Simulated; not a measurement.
The system is YC2.

```xyz
3
Lattice="-1.8385 1.8385 3.0941 1.8385 -1.8385 3.0941 1.8385 1.8385 -3.0941" Properties=species:S:1:pos:R:3 pbc="T T T"
Y     0.0000    0.0000    0.0000
C     0.0000    0.0000    3.7432
C     0.0000    0.0000    2.4450
```

A run of the program on this cell left the log below. Logs are shortened: lines on timing, memory, paths and dates and some standing lists are left out, and cuts for length are marked.

```text
Warning: RAYON_NUM_THREADS=2 ignored (pool sized by the plan → 2); use --threads N
Engine: dft, aarch64-unknown-linux-gnu
Pseudopotentials: kind: paw
Pseudopotential: Y, paw, valence charge 11, recommended cutoff 420 eV (normal), Y.paw
Pseudopotential: C, paw, valence charge 4, recommended cutoff 420 eV (normal), C.paw
Functional definition: PBE
  parameter kappa = 0.804
  parameter beta = 0.06672455060314922
  exchange = pbe_x(kappa = kappa, mu = beta*pi^2/3)
  correlation = pbe_c(beta = beta)
Crystal: 3 atoms, lattice volume = 41.836 Å³
Basis set: ecut = 420 eV, 815 PW (Γ), exchange–correlation on 60×60×60 points (8 copies of the dense FFT grid, shifted against one another)
Bands: 14, of which v1, the nominal top of the filled ones, is band 10 counted from 1 (9 counted from 0)
Symmetry: 16 space group operations
Space group: I4/mmm (ITA 139), of the structure as read, at distance tolerance 3.5e-5 Å
k-points: 102 of 1000
Non-local potential: Y, projectors of the file, l = 0: 3, l = 1: 2, l = 2: 2, l = 3: 1
Non-local potential: C, projectors of the file, l = 0: 2, l = 1: 2, l = 2: 1
PAW form: soft (Blöchl's): semilocal exchange-correlation on the pseudo side does not see the compensation charge
PAW one-centre angular grid: Y, 590 points (default); XC on 64 Gauss nodes
PAW one-centre angular grid: C, 110 points (default); XC on 64 Gauss nodes
Initial density: superposition of atomic densities (neutral atoms: chi_scale 0, normalization atom), corrected by the library's trained network
Initial wavefunctions: pseudopotential atomic-orbital guess
Functional: x = pbe(κ = 0.804, μ = 0.2195149727645171), c = pbe(β = 0.06672455060314922)
SCF iter   1: F=—  HF=-4351.194061 eV  |F-HF|=—  |Δ(HF+E_count)|=         —  Δρ=1.23e-3  dr2=3.04e-4  ethr=1.77e-3  ⟨swp⟩=5.9  Hψ=7237  notcnv=0
preconditioner: auto → Kerker (q_TF=auto, 2.392 Å⁻¹)  [metal: Δε(μ)=0.049 eV  Ē_g=15.437 eV  σ=0.050 eV  W_gap=0.23  n_scr=10 (ndim 8)  ℏωp=23.7 eV  f_vac=0.000  D(μ)=0.88/eV (n_scr^D=0)]
SCF iter   2: F=—  HF=-4351.195568 eV  |F-HF|=—  |Δ(HF+E_count)|=   1.51e-3  Δρ=7.17e-4  dr2=1.07e-4  ethr=1.60e-6  ⟨swp⟩=2.3  Hψ=3243  notcnv=0
SCF iter   3: F=—  HF=-4351.196221 eV  |F-HF|=—  |Δ(HF+E_count)|=   6.53e-4  Δρ=1.58e-4  dr2=8.37e-6  ethr=5.62e-7  ⟨swp⟩=2.2  Hψ=2042  notcnv=0
SCF iter   4: F=—  HF=-4351.196226 eV  |F-HF|=—  |Δ(HF+E_count)|=   4.43e-6  Δρ=5.87e-5  dr2=1.30e-6  ethr=4.40e-8  ⟨swp⟩=2.2  Hψ=2035  notcnv=0
iter 5 did not close the SCF: its close was put off for the readings that it lacked (scf_convergence_deferred on its scf_iter line)
SCF iter   5: F=-4351.196227 eV  HF=-4351.196226 eV  |F-HF|=1.89e-8  |Δ(HF+E_count)|=   9.76e-7  Δρ=1.06e-5  dr2=4.80e-8  ethr=6.86e-9  ⟨swp⟩=2.1  Hψ=2247  notcnv=0
[... 79 lines left out ...]
E sigma→0 (E₀):  -4350.897641 eV
Entropy (-TS):   -0.005786 eV (-1.929 meV/atom)
Fermi energy:    12.523123 eV
--- Per-component energies (eV) ---
  E_band       = -48.813005
  E_kinetic    = 489.449032
  E_local      = -640.458451  (includes V_loc(G=0)·N_el)
  E_nonlocal   = 105.897427
  E_hartree    = 192.354281
  E_xc         = -272.636953
  E_vxc        = -322.344098  (∫ρ·V_xc dr)
  E_paw        = -3023.477574  (= ΣΔE_a)
  E_vpaw       = -66.065492  (= ΣTr[D̂ρ^β])
  E_aug_tail   = 0.000018  (compensation charges beyond the density's cutoff)
  E_ewald      = -1202.022529
  E_smearing   = -0.005786  (= −TS)
  E_closure    = 0.000000  (closes the sum)
  Σ components = -4350.900534   (vs F -4350.900534, Δ=0.00e0)
--- Forces (eV/Å), atoms counted from 1 ---
  atom   1  Y      0.00000000     0.00000000     0.00000000
  atom   2  C     -0.00000000    -0.00000000    -0.00058300
  atom   3  C      0.00000000    -0.00000000     0.00058300
  max |Σ_I F_I| component: 9.71e-17 eV/Å
--- Stress (GPa, compression-positive) ---
       19.983776      -0.000000      -0.000000
       -0.000000      19.983776       0.000000
        0.000000       0.000000      19.982574
  P = ⅓ Tr σ = 19.9834 GPa (199.834 kbar)
--- Band table (eV; the first three rows and the last of 102) ---
  k-point 0: bands = ["-29.3974", "-9.3703", "-9.3703", "-9.2059", "-3.2910", "6.4983", "7.9646", "9.5095", "9.5095", "11.9553", "11.9553", "13.0146", "16.0814", "16.1899"]
  k-point 1: bands = ["-29.3878", "-9.4769", "-9.4092", "-9.2185", "-3.0683", "6.5373", "7.7127", "8.7578", "9.3183", "11.5716", "12.6558", "13.6679", "16.2700", "17.4736"]
  k-point 2: bands = ["-29.3626", "-9.6935", "-9.5101", "-9.2518", "-2.6586", "6.4647", "7.3194", "8.0221", "9.0543", "10.7556", "14.3249", "15.2156", "16.6704", "18.8215"]
  k-point 101: bands = ["-29.3548", "-9.7314", "-9.4767", "-9.4767", "-2.8872", "5.3922", "8.7806", "8.7806", "10.0619", "11.6314", "16.7904", "16.7904", "16.8837", "18.1294"]
--- Relaxed structure (6 steps of the walk, 6 accepted, 2 SCFs on fresh bases) ---
  F+E_penalty+E_count = -4350.90053380 eV   max|allowed force component| = 5.830e-4 eV/Å   (the final SCF, on the basis selected at the relaxed cell)
  cell:  # Å, volume = 36.5010 Å³
    - [-1.7412006127006092, 1.7412006127006092, 3.009868552517051]
    - [1.7412006127006092, -1.7412006127006092, 3.009868552517051]
    - [1.7412006127006092, 1.7412006127006092, -3.009868552517051]
  atoms:
    - { symbol: Y, position: [1.3298676944931374e-35, -2.2423615279453522e-34, -2.1093747584960385e-34] }
    - { symbol: C, position: [0.6073807569818561, 0.6073807569818561, 1.9686243325832687e-35] }
    - { symbol: C, position: [0.3926192430181438, 0.3926192430181438, 5.338623871684615e-35] }
```

Q: What input gives this log?

A: Relaxation of cell and atoms with PBE, no spin polarisation. The files as run (others can give the same):

input.yaml
```yaml
crystal:
  lattice:
    - [-1.83855, 1.83855, 3.0941]
    - [1.83855, -1.83855, 3.0941]
    - [1.83855, 1.83855, -3.0941]
  atoms:
    - { symbol: "Y", position: [0.0, 0.0, 0.0] }
    - { symbol: C, position: [0.6049, 0.6049, 0.0] }
    - { symbol: C, position: [0.3951, 0.3951, 0.0] }
hamiltonian:
  xc: pbe
  pseudopotentials: { kind: paw }
kpoints:
  mp_grid: { grid: [10, 10, 10] }
scf:
  occupations: { method: fermi_dirac, width: 0.05 }
output:
  forces: true
  stress: true
  eigenvalues: true
  write_density: true
  write_potential: true
  elf: true
  volumetric_format: npy
relax:
  f_tol: 0.01
  max_steps: 40
  cell: { stress_tol: 0.05, p_target: 20.0 }
```

Potentials or basis: built-in PAW.
Run with:
```console
$ dft run input.yaml --threads 2 --pin off --max-ram 5632MiB --backend cpu --events-out ev --progress --plain --runs-dir out
```

Caveat: the plane-wave basis is chosen anew once the cell has moved, so the energies of steps on either side of that aren't comparable.

The PBE cell relaxation behind this (3 atoms in its input) took 15 s on 2 threads of Arm Neoverse V1, with a peak memory of 0.37 GiB. The host was shared, so the time is rough. The program was a development build.
